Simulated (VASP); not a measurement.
## NaCrO2: band structure with PBE

NaCrO2:

```
Cr Na O
1.0
     1.49540    0.86337    5.25411
    -1.49540    0.86337    5.25411
     0.00000   -1.72674    5.25411
Cr Na O
1 1 2
Cartesian
  0.0000 0.0000 0.0000
  0.0000 0.0000 7.8812
  0.0000 0.0000 11.5507
  0.0000 0.0000 4.2116
```

The cell is a database's computed one.

```
Program                : VASP 6.6.1
Task                   : band structure
Functional             : PBE
Potentials or basis    : VASP PAW PBE potentials, release 64 (Cr_pv, Na_pv, O_s)
Cutoff                 : 400 eV
k mesh                 : 10 × 10 × 10
Occupations            : fermi-dirac, width 0.05 eV
Spin                   : collinear spin, ferromagnetic start
Starting moments       : [3.0, 0.0, 0.0, 0.0] μB
Further INCAR settings : ALGO = Normal; EDIFF = 1e-06
```

```json
{
 "Band gap on the k mesh": "1.33 eV, indirect (least direct gap 1.56 eV)",
 "Band gap along the path": "1.34 eV, indirect (least direct gap 1.56 eV)",
 "Net moment": "3.00 μB per cell"
}
```

Levels at the corners of the path, in eV from the valence-band top:
Spin up:
| point | band 14 | band 15 | band 16 | band 17 | band 18 | band 19 | band 20 | band 21 |
| --- | --- | --- | --- | --- | --- | --- | --- | --- |
| Γ | -2.38 | -1.19 | -1.19 | -0.21 | 2.68 | 2.68 | 3.26 | 5.55 |
| L | -3.51 | -1.12 | -0.46 | -0.20 | 2.31 | 2.69 | 5.55 | 8.30 |
| L | -3.51 | -1.12 | -0.46 | -0.20 | 2.31 | 2.69 | 5.55 | 8.31 |
| B1 | -3.79 | -0.99 | -0.22 | -0.19 | 2.31 | 2.34 | 5.55 | 8.27 |
| B | -3.79 | -0.99 | -0.22 | -0.19 | 2.31 | 2.34 | 5.55 | 8.27 |
| Z | -2.45 | -1.18 | -1.18 | -0.11 | 2.73 | 2.73 | 5.15 | 5.54 |
| Z | -2.45 | -1.18 | -1.18 | -0.11 | 2.73 | 2.73 | 5.15 | 5.54 |
| Γ | -2.38 | -1.19 | -1.19 | -0.21 | 2.68 | 2.68 | 3.26 | 5.55 |
| Γ | -2.38 | -1.19 | -1.19 | -0.21 | 2.68 | 2.68 | 3.26 | 5.55 |
| X | -3.85 | -0.99 | -0.20 | -0.19 | 2.30 | 2.34 | 5.55 | 8.37 |
| Q | -3.85 | -0.99 | -0.20 | -0.19 | 2.30 | 2.34 | 5.55 | 8.37 |
| F | -3.32 | -1.29 | -0.46 | -0.22 | 2.46 | 2.70 | 5.55 | 6.69 |
| F | -3.32 | -1.29 | -0.46 | -0.22 | 2.46 | 2.70 | 5.55 | 6.69 |
| P1 | -3.37 | -1.25 | -0.46 | -0.21 | 2.38 | 2.70 | 5.55 | 6.94 |
| P1 | -3.37 | -1.25 | -0.46 | -0.21 | 2.38 | 2.70 | 5.55 | 6.94 |
| Z | -2.45 | -1.18 | -1.18 | -0.11 | 2.73 | 2.73 | 5.15 | 5.54 |
| L | -3.51 | -1.12 | -0.46 | -0.20 | 2.31 | 2.69 | 5.55 | 8.30 |
| P | -3.37 | -1.25 | -0.46 | -0.21 | 2.38 | 2.70 | 5.55 | 6.94 |
Spin down:
```tsv
point	band 12	band 13	band 14	band 15	band 16	band 17
Γ	-2.60	-2.35	-2.35	1.92	1.92	2.70
L	-4.18	-3.51	-3.41	1.58	2.88	2.91
L	-4.18	-3.51	-3.41	1.58	2.88	2.91
B1	-4.02	-3.77	-3.57	2.13	2.71	2.79
B	-4.02	-3.77	-3.57	2.13	2.71	2.79
Z	-3.89	-2.42	-2.42	1.93	1.93	2.66
Z	-3.89	-2.42	-2.42	1.93	1.93	2.66
Γ	-2.60	-2.35	-2.35	1.92	1.92	2.70
Γ	-2.60	-2.35	-2.35	1.92	1.92	2.70
X	-3.98	-3.77	-3.63	2.15	2.75	2.76
Q	-3.98	-3.77	-3.63	2.15	2.75	2.76
F	-3.87	-3.42	-3.22	1.34	2.88	2.94
F	-3.87	-3.42	-3.22	1.34	2.88	2.94
P1	-3.93	-3.41	-3.25	1.40	2.88	2.92
P1	-3.93	-3.41	-3.25	1.40	2.88	2.92
Z	-3.89	-2.42	-2.42	1.93	1.93	2.66
L	-4.18	-3.51	-3.41	1.58	2.88	2.91
P	-3.93	-3.41	-3.25	1.40	2.88	2.92
```

Wall time 6.2 min on 1 thread of Intel(R) Xeon(R) Platinum 8488C (Sapphire Rapids), with other jobs on the host, peak memory 0.32 GiB.

Caveat: the log is that of the step along the path at fixed density, whose energy, stress, charges and moments have no meaning; a cell with one magnetic atom can't hold antiferromagnetic order, which such compounds often take.
